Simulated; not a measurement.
BaZn2P2 (I4/mmm) under strain

BaZn2P2 (started from an entry of an open crystallographic database), relaxed with r2SCAN. Space group I4/mmm (No. 139), tetragonal; conventional cell a = 4.001 Å, c = 13.286 Å, 21.27 Å³ an atom. Ba is surrounded by 8 P at 3.40 Å; Zn is surrounded by 4 P at 2.47 Å; P is surrounded by 4 Zn at 2.47 Å and 4 Ba at 3.40 Å.

The axes x, y and z are those of this cell:
```yaml
crystal:
  lattice:
    - [-2.00063, 2.00063, 6.64279]
    - [2.00063, -2.00063, 6.64279]
    - [2.00063, 2.00063, -6.64279]
  atoms:
    - { symbol: Ba, position: [0.00000, 0.00000, 0.00000] }
    - { symbol: Zn, position: [0.75000, 0.25000, 0.50000] }
    - { symbol: Zn, position: [0.25000, 0.75000, 0.50000] }
    - { symbol: P, position: [0.35858, 0.35858, 0.00000] }
    - { symbol: P, position: [0.64142, 0.64142, 0.00000] }
```

Unstrained: The HSE06 gap is indirect, 0.546 eV (Γ to M), below the direct gap of 1.000 eV at Γ. Meshes: HSE06 6×6×6. Strains are changes of length per length. After each strain the atoms were relaxed again with r2SCAN in this cell and within any symmetry left, so distortions that break it or need a larger cell weren't tested; points keep the names that they have in the unstrained zone. (Simulation; spin polarisation is off.)

Changes of the least gap in eV (an overlap counts as a negative gap):

| strain | volume change (%) | space group | HSE06 |
| --- | --- | --- | --- |
| uniaxial -5.91 % along y | -5.9 | Immm | -0.233 |
| isotropic -4.95 % on every length | -14.1 | I4/mmm | -0.388 |

Uniaxial -5.91 % along y, other directions held. HSE06: the gap goes from 0.546 to 0.314 eV (-0.233 eV); with HSE06 the top three valence levels at Γ, grouped 1+2 from the top over 214 meV, become 1+1+1 over 472 meV.

Isotropic -4.95 % on every length. HSE06: the gap goes from 0.546 to 0.158 eV (-0.388 eV); with HSE06 the top three valence levels at Γ, grouped 1+2 from the top over 214 meV, become 1+2 over 267 meV. For HSE06, dE_g/d ln V = 2.5 eV over this step.

Spin-orbit coupling is left out.

The splittings at Γ are without spin-orbit coupling, which regroups them where it is of like size.

Cost: 3 timed runs behind this (HSE06 single point; inputs of 5 atoms) took 4.5 to 5 min of wall time each, on 4 threads of Arm Neoverse V2. Launch command: `dft run input.yaml --threads 4 --pin off --max-ram 4608MiB --backend cpu --events-out ev --progress --plain --runs-dir out`. The hosts were shared, and the program was a development build.
